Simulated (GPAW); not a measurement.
# SiO2 (P4_2/mnm) in GPAW: single point with PBE

Aim: the single point of SiO2 with PBE.

All numbers are computed with GPAW 26.7.0; they aren't measurements. Logs are shortened: lines on timing, memory, paths and dates and some standing lists are left out, and cuts for length are marked. The log counts tension as positive stress, the text compression.

### 1 The crystal as given

The structure is tetragonal, space group P4_2/mnm (No. 136). Conventional cell: a = 4.233 Å, b = 4.233 Å, c = 2.693 Å, α = 90.00°, β = 90.00°, γ = 90.00°. Si (site symmetry mmm) is surrounded by 6 O at 1.78 to 1.84 Å. O (site symmetry m2m) is surrounded by 3 Si at 1.78 to 1.84 Å.

The cell comes from a database or a generator and needn't be the stable form of this composition.

### 2 Single point, PBE

File run.py:

```python
from ase.dft.bandgap import bandgap
from ase.io import read, write
from ase.units import GPa
from gpaw import GPAW, PW

atoms = read('SiO2.xyz')

calc = GPAW(mode=PW(600),
            xc='PBE',
            kpts={'size': (5, 5, 8), 'gamma': True},
            occupations={'name': 'fermi-dirac', 'width': 0.05},
            nbands=30,
            maxiter=120,
            txt='gpaw.txt')
atoms.calc = calc
energy = atoms.get_potential_energy()
forces = atoms.get_forces()
stress = atoms.get_stress()
calc.write('gs.gpw')
write('result.traj', atoms)
print(f'Energy: {energy:.6f} eV')
print('Forces (eV/A):')
print(forces.round(4))
print('Stress (GPa):', (stress / GPa).round(3))
print('Fermi level:', round(calc.get_fermi_level(), 4), 'eV')
print(f'Gap: {bandgap(calc)[0]:.4f} eV, direct: {bandgap(calc, direct=True)[0]:.4f} eV')
```

File SiO2.xyz:

```xyz
6
Lattice="4.2331690000 0.0000000000 0.0000000000 0.0000000000 4.2331690000 0.0000000000 0.0000000000 0.0000000000 2.6934950000" Properties=species:S:1:pos:R:3 pbc="T T T"
Si     0.0000000000      0.0000000000      0.0000000000
Si     2.1165845000      2.1165845000      1.3467475000
O      3.4154858428      0.8176831572      1.3467475000
O      1.2989013428      1.2989013428      0.0000000000
O      0.8176831572      3.4154858428      1.3467475000
O      2.9342676572      2.9342676572      0.0000000000
```

Potentials or basis: GPAW PAW data sets (gpaw-data 1.2.1), pw.

Command:

```console
> OMP_NUM_THREADS=1 python run.py
```

gpaw.txt:

```text
__  _  _
 | _ |_)|_||  |
 |__||  | ||/\| - 26.7.0

Input parameters:
  mode=PW(ecut=600.0),
  kpts=MonkhorstPack(size=(5, 5, 8), gamma=True),
  maxiter=120,
  nbands=30,
  occupations=Occupations(name='fermi-dirac', width=0.05),
  xc=XC(name='PBE')

Diagonalizing LCAO Hamiltonian
Converting LCAO to pw mode
    .---------.
   /|         |
  / |O        |
 *  .--Si-----.
 | /      O  /
 |/  O      /
 Si--------*

Atoms  # Å, Bohr magnetons
|   | symbol |        x |        y |        z |    initial magnetic moments |
|---|--------|----------|----------|----------|-----------------------------|
| 0 |     Si | 0.000000 | 0.000000 | 0.000000 | ( 0.0000,  0.0000,  0.0000) |
| 1 |     Si | 2.116585 | 2.116585 | 1.346747 | ( 0.0000,  0.0000,  0.0000) |
| 2 |      O | 3.415486 | 0.817683 | 1.346747 | ( 0.0000,  0.0000,  0.0000) |
| 3 |      O | 1.298901 | 1.298901 | 0.000000 | ( 0.0000,  0.0000,  0.0000) |
| 4 |      O | 0.817683 | 3.415486 | 1.346747 | ( 0.0000,  0.0000,  0.0000) |
| 5 |      O | 2.934268 | 2.934268 | 0.000000 | ( 0.0000,  0.0000,  0.0000) |

Unit cell  # Å
| periodic |        x |        y |        z |  lengths |    angles |
|----------|----------|----------|----------|----------|-----------|
|      yes | 4.233169 | 0.000000 | 0.000000 | 4.233169 | 90.000000 |
|      yes | 0.000000 | 4.233169 | 0.000000 | 4.233169 | 90.000000 |
|      yes | 0.000000 | 0.000000 | 2.693495 | 2.693495 | 90.000000 |

Number of symmetries: 8
Symmetry operations  # r_c * U_cc + t_c -> r_c
|   | kind |            matrix            |
|---|------|------------------------------|
| 0 |  E   |  1, 0, 0,  0, 1, 0,  0, 0, 1 |
| 1 |  σ   |  1, 0, 0,  0, 1, 0,  0, 0,-1 |
| 2 |  σ   |  0, 1, 0,  1, 0, 0,  0, 0, 1 |
| 3 |  C2  |  0, 1, 0,  1, 0, 0,  0, 0,-1 |
| 4 |  σ   |  0,-1, 0, -1, 0, 0,  0, 0, 1 |
| 5 |  C2  |  0,-1, 0, -1, 0, 0,  0, 0,-1 |
| 6 |  C2  | -1, 0, 0,  0,-1, 0,  0, 0, 1 |
| 7 |  i   | -1, 0, 0,  0,-1, 0,  0, 0,-1 |

BZ-sampling:
  Number of BZ points: 200
  Number of IBZ points: 45

  Monkhorst-Pack size: [5, 5, 8]
  Monkhorst-Pack shift: [0.0, 0.0, 0.0625]

K-points  # in reciprocal-cell coordinates
|     |                                coordinates |     weight |
|-----|--------------------------------------------|------------|
|   0 | (  0.00000000,   0.00000000,   0.00000000) | 0.00500000 |
|   1 | (  0.00000000,   0.00000000,   0.12500000) | 0.01000000 |
|   2 | (  0.00000000,   0.00000000,   0.25000000) | 0.01000000 |
|   3 | (  0.00000000,   0.00000000,   0.37500000) | 0.01000000 |
|   4 | (  0.00000000,   0.00000000,   0.50000000) | 0.00500000 |
|   5 | (  0.20000000,  -0.20000000,   0.00000000) | 0.01000000 |
|   6 | (  0.20000000,  -0.20000000,   0.12500000) | 0.02000000 |
|   7 | (  0.20000000,  -0.20000000,   0.25000000) | 0.02000000 |
|   8 | (  0.20000000,  -0.20000000,   0.37500000) | 0.02000000 |
|   9 | (  0.20000000,  -0.20000000,   0.50000000) | 0.01000000 |
| ... |                                            |            |
|  44 | (  0.40000000,   0.40000000,   0.50000000) | 0.01000000 |

Plane wave coefficients: 1634
Cutoff: 600.0 eV

Spin-components: 1 (collinear spins)
Bands:           30
Projectors:      30
Spin-degeneracy: 2
Datatype:        complex128

Parallelization:
  kpt:    1
  domain: 1
  band:   1

Density:
  Valence electrons: 32.0
  Components: 1
  Grid points: [24 24 16]
  Charge: 0.0  # |e|

Potential:
  Grid points: [24 24 16]

species:
  Si:
    name:    Silicon
    Z:       14.0
    valence: 4
    core:    10
    charge:  0.0  # [|e|]
    compensation charges:
      type: gauss
      rc: 0.33  # [Å]
      lmax: 2
    cutoffs:
      filter: 1.86  # [Å]
      core: 2.06  # [Å]
    projectors
    | kind |    occ | energy [eV] | rcut [Å] |
    |------|--------|-------------|----------|
    |   3s |  2.000 |     -10.812 |    1.058 |
    |   3p |  2.000 |      -4.081 |    1.058 |
    |    s |        |      16.399 |    1.058 |
    |    p |        |      23.130 |    1.058 |
    |    d |        |       0.000 |    1.058 |

    Using partial waves for Si as LCAO basis

  O:
    name:    Oxygen
    Z:       8.0
    valence: 6
    core:    2
    charge:  0.0  # [|e|]
    compensation charges:
      type: gauss
      rc: 0.21  # [Å]
      lmax: 2
    cutoffs:
      filter: 1.17  # [Å]
      core: 0.83  # [Å]
    projectors
    | kind |    occ | energy [eV] | rcut [Å] |
    |------|--------|-------------|----------|
    |   2s |  2.000 |     -23.961 |    0.688 |
    |   2p |  4.000 |      -9.029 |    0.598 |
    |    s |        |       3.251 |    0.688 |
    |    p |        |      18.182 |    0.598 |
    |    d |        |       0.000 |    0.619 |

    Using partial waves for O as LCAO basis

Reference energy: -23936.097705  # eV

eigensolver:
  PPCG
  Converge bands: occupied
  niter=2

density mixing:
  MSR1-Mixer
  Pratt-step length: 0.05
  Maximum mixing coefficient: 0.75
  Old densities: 10
  SVD Regularization: 0.005
  Good broyden scale: 1.0
  Trust region scale: 1.0
  Backstep threshold: 4.0
  History deletion threshold: 6.0
  Fourier metric: weight=20.0, sigma=0.015

occupation numbers:
  Fermi-Dirac:
    width: 0.0500  # eV

poisson solver:
  ecut: 4800.0  # eV

xc functional:
  name: PBE with 2 nearest neighbor stencil

convergence criteria:
- Maximum [total energy] change in last 3 cyles: 0.0005 eV / valence electron
- Maximum integral of absolute [dens]ity change: 0.0001 electrons / valence electron
- Maximum integral of absolute [eigenst]ate change: 4e-08 eV^2 / valence electron
maximum number of iterations: 120

SCF iterations
|iter     | |      energy | eigst |  dens |
|---------|-|-------------|-------|-------|
|iter:   1| |  -50.540405 | +0.07 |       |
|iter:   2| |  -49.510978 | -2.14 | -0.75 |
|iter:   3| |  -46.414747 | -1.17 | -0.80 |
|iter:   4| |  -46.482462 | -3.24 | -1.42 |
|iter:   5| |  -46.509237 | -3.65 | -1.73 |
|iter:   6| |  -46.509321 | -5.58 | -3.01 |
|iter:   7| |  -46.509336c| -6.50 | -3.46 |
|iter:   8| |  -46.509334c| -7.13 | -3.88 |
|iter:   9| |  -46.509335c| -8.31c| -4.41c|

Converged in 9 steps
Energy contributions relative to reference atoms: (reference = -23936.097705)

Energy contributions:
  Kinetic:          39.440539
  Coulomb:         -33.378046
  Zero:              0.514243
  External:          0.000000
  Xc:              -53.086071
  Entropy:          -0.000000
  Spinorbit:         0.000000
  ----------------------------
  Free energy:     -46.509335
  Extrapolated:    -46.509335

dipole moment: (-9.029164, -9.029164, -20.815552)  # |e|*Ang

Fermi level: 9.131
Eigenvalues  # (at kpt = [0.000, 0.000, 0.000])
| band index |      eig [eV] | occ [0-2] |
|------------|---------------|-----------|
|          0 |       -13.991 |     2.000 |
|        ... |               |           |
|          8 |         2.992 |     2.000 |
|          9 |         3.263 |     2.000 |
|         10 |         5.183 |     2.000 |
|         11 |         5.183 |     2.000 |
|         12 |         5.737 |     2.000 |
|         13 |         7.387 |     2.000 |
[... 8 lines left out ...]
|         22 |        21.973 |     0.000 |
|         23 |        21.973 |     0.000 |
|        ... |               |           |
|         29 |        26.096 |     0.000 |

Gap: 5.063 eV
Transition (v -> c):
  (s=0, k=0, n=15, [0.00, 0.00, 0.00]) -> (s=0, k=0, n=16, [0.00, 0.00, 0.00])
No difference between direct/indirect transitions

Forces  # eV/Ang
|        x |        y |       z |
|----------|----------|---------|
|  0.00000 |  0.00000 | 0.00000 |  # Si   0
|  0.00000 |  0.00000 | 0.00000 |  # Si   1
| -0.06270 |  0.06270 | 0.00000 |  # O    2
| -0.06270 | -0.06270 | 0.00000 |  # O    3
|  0.06270 | -0.06270 | 0.00000 |  # O    4
|  0.06270 |  0.06270 | 0.00000 |  # O    5

Stress tensor  # eV/Ang^3
|        x |        y |        z |
|----------|----------|----------|
| 0.028194 | 0.000000 | 0.000000 |
| 0.000000 | 0.028194 | 0.000000 |
| 0.000000 | 0.000000 | 0.020413 |

# Writing to gs.gpw (mode='')
```

stdout:

```text
Energy: -46.509335 eV
Forces (eV/A):
[[ 0.      0.      0.    ]
 [ 0.      0.      0.    ]
 [-0.0627  0.0627  0.    ]
 [-0.0627 -0.0627  0.    ]
 [ 0.0627 -0.0627  0.    ]
 [ 0.0627  0.0627  0.    ]]
Stress (GPa): [4.517 4.517 3.271 0.    0.    0.   ]
Fermi level: 9.1307 eV
Gap: 5.0633 eV, direct: 5.0633 eV
```

It took 43 s on 1 thread of Intel Xeon Platinum 8259CL at 2.50GHz (Skylake/Cascade Lake), shared host; peak memory 0.2 GiB.

Results:

```yaml
Free_energy: -46.5093 eV
Pressure: -4.1 GPa
Largest_force: 0.089 eV/Å
Band_gap_on_the_k_mesh: 5.06 eV, direct
```

Forces in eV/Å, atoms in the order of the input:
```
Si   0.000  0.000  0.000
Si   0.000  0.000  0.000
O   -0.063  0.063  0.000
O   -0.063 -0.063  0.000
O    0.063 -0.063  0.000
O    0.063  0.063  0.000
```

Levels at points of the mesh, in eV from the valence-band top:
| k point | band 13 | band 14 | band 15 | band 16 | band 17 | band 18 | band 19 | band 20 |
| --- | --- | --- | --- | --- | --- | --- | --- | --- |
| (0.00, 0.00, 0.00) | -2.46 | -0.81 | -0.81 | 0.00 | 5.06 | 6.59 | 8.31 | 8.31 |
| (0.00, 0.00, 0.50) | -2.88 | -2.88 | -2.56 | -2.56 | 8.69 | 8.69 | 12.28 | 12.28 |

Caveat: the cutoff is short for stress and forces, so pressures can be off by a GPa or more. Expect the measured gap to be larger: semilocal functionals such as PBE lack the derivative discontinuity.

### 3 For comparison

An earlier run on the cell as given: functional PBE; potentials or basis GPAW PAW data sets (gpaw-data 1.2.1); cutoff 800 eV; basis pw; k mesh 6 × 6 × 10; occupations fermi-dirac, width 0.05 eV; no spin polarisation.

- Pressure: 3.6 GPa
- Largest force: 0.092 eV/Å
- Band gap on the k mesh: 5.07 eV, direct
